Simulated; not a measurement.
All numbers below come from an electronic-structure code, DFT r2SCAN, scalar-relativistic, plane waves, PAW. All cells share a 500 eV cutoff and Γ-centred k meshes spaced at most 0.3 Å⁻¹ (0.19 for metals, 2π included).

Temperature and zero-point effects are left out. Larger cells and other orderings weren't all tried, so the list isn't exhaustive. The k mesh leaves about 4 meV/atom of noise in metals. No run is spin-polarised.

Question: Which is lower for CdO, the wurtzite or the caesium chloride structure, and by how much?

Answer: The wurtzite structure, by 346 meV/atom. It takes 16.3 Å³/atom against 12.1.

Question: Which is lower for CdO, the caesium chloride or the rock salt structure, and by how much?

Answer: The rock salt structure, by 424 meV/atom. It takes 13.0 Å³/atom against 12.1.

Question: Which is lower for CdO, the wurtzite or the rock salt structure, and by how much?

Answer: The rock salt structure, by 78 meV/atom. It takes 13.0 Å³/atom against 16.3.

Cost: 7 of the runs behind this (r2SCAN cell relaxation; inputs of 2 to 4 atoms) took 14 s to 6.7 min of wall time each (median 90 s), on 1 to 2 threads of Arm Neoverse N1 or Arm Neoverse V2 (where recorded). Some hosts were shared, and the program was a development build.
